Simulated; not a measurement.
All cells below were computed with PBE (plane-wave PAW, no spin polarisation, atoms fixed as given).

Problem. Rank them by pressure, from most stretched to most compressed.
A.
TiPbO3 (420 eV, 6×6×6 mesh on the cell that ran, as a rule the primitive one, fermi-dirac 0.1 eV)
Space group P4mm (No. 99). a = 4.006 Å, b = 4.006 Å, c = 4.105 Å, α = 90.00°, β = 90.00°, γ = 90.00°
```json
{"atom": "Pb", "site": "1a", "symmetry": "4mm", "x": "0.0000", "y": "0.0000", "z": "0.0000"}
{"atom": "Ti", "site": "1b", "symmetry": "4mm", "x": "0.5000", "y": "0.5000", "z": "0.5250"}
{"atom": "O", "site": "1b", "symmetry": "4mm", "x": "0.5000", "y": "0.5000", "z": "0.0720"}
{"atom": "O", "site": "2c", "symmetry": "2mm.", "x": "0.5000", "y": "0.0000", "z": "0.5720"}
```
B.
Bi (420 eV, 11×11×11 mesh on the cell that ran, as a rule the primitive one, fermi-dirac 0.1 eV)
Space group Fm-3m (No. 225). a = 5.189 Å, b = 5.189 Å, c = 5.189 Å, α = 90.00°, β = 90.00°, γ = 90.00°
| atom | site | symmetry | x | y | z |
| --- | --- | --- | --- | --- | --- |
| Bi | 4a | m-3m | 0.0000 | 0.0000 | 0.0000 |
C.
InSb (420 eV, 7×7×7 mesh on the cell that ran, as a rule the primitive one, cold 0.0458 eV)
```
In Sb
1.0
     0.00000    3.13531    3.13531
     3.13531    0.00000    3.13531
     3.13531    3.13531    0.00000
In Sb
1 1
Direct
  0.00000 0.00000 0.00000
  0.25000 0.25000 0.25000
```

Solution. A (-5.8 GPa), B (-3.8 GPa), C (9.4 GPa).

Origins: Bi, a known structure type with other elements, at an estimated volume; TiPbO3, a database entry at a rescaled volume; InSb, a known structure type with other elements, at an estimated volume.

Run times: 3 timed runs behind this needed 4.2 to 44 s of wall time each, on one thread (processor not recorded). The program was a development build.
